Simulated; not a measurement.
Runs of the program on TiSeS. Symmetry: P3m1, No. 156, trigonal system. The conventional cell has a = 3.488 Å, b = 3.488 Å, c = 6.182 Å, α = 90.00°, β = 90.00°, γ = 120.00°. Se (site symmetry 3m) has 3 Ti at 2.57 Å as nearest neighbours. Ti (site symmetry 3m) has 3 S at 2.41 Å and 3 Se at 2.57 Å as nearest neighbours. S (site symmetry 3m) has 3 Ti at 2.41 Å as nearest neighbours. The cell comes from a database or a generator and needn't be the stable form of this composition.

| task | potentials or basis | k mesh | cutoff (eV) | smearing | basis error allowed | mesh quality | gap on the mesh (eV) | pressure (GPa) | largest force (eV/Å) |
| --- | --- | --- | --- | --- | --- | --- | --- | --- | --- |
| single point | all-electron LAPW, scalar-relativistic | 5 × 5 × 3 | 245 | fermi-dirac 0.03 eV | 0.002 eV/atom | coarse | none | -2.8 | (a) |
| phonons | all-electron LAPW, scalar-relativistic | 9 × 9 × 5 | 262 | fermi-dirac 0.05 eV | 0.002 eV/atom | not flagged | none | - | 0.15 |
| density of states | all-electron PAW datasets made for the crystal | 9 × 9 × 5 | 320 | fermi-dirac 0.05 eV | - | not flagged | none | -2.8 | 0.15 |
| elastic constants | all-electron LAPW, scalar-relativistic | 7 × 7 × 4 | 262 | fermi-dirac 0.05 eV | 0.002 eV/atom | coarse | none | -2.8 | 0.16 |

Alike in all rows: level PBEsol; no spin polarisation; cell as given.

Problem. Fill in the values left out.

Solution. (a) 0.18.

Caveats: some runs use coarse meshes; this functional lacks dispersion, which binds the layers, so the pressure and a relaxed spacing across them are unreliable; the k mesh is thin for a metal, which can move the energy by tens of meV per atom (some runs); a metal's response needs a denser mesh (some runs); the program warned that the printed levels may be off, so bands, gaps and densities of states are rough (some runs); the density of states is complete only up to the lowest level of the last band computed (some runs); elastic constants of metals need much finer meshes, so these are rough (some runs).

A k mesh can miss the band edges, and the runs leave out spin-orbit coupling on Se.

A gap of «none» marks a metal or a gap under the smearing width.

The runs don't all hold the same shells in valence.

Timing: 4 timed runs behind this took 5.1 s to 3.5 min of wall time each, on 2 threads of Arm Neoverse V2. Of these: PBEsol single point (3 atoms), 5.1 s; PBEsol elastic-constant run (3 atoms), 1.9 min; PBEsol phonon run, 3.5 min. Launch command: `dft run input.yaml --threads 2 --pin off --max-ram 8192MiB --backend cpu --events-out ev --progress --plain --runs-dir out`. The times give a sense of scale, and aren't a controlled comparison. The hosts were shared with other jobs. The program was a development build.
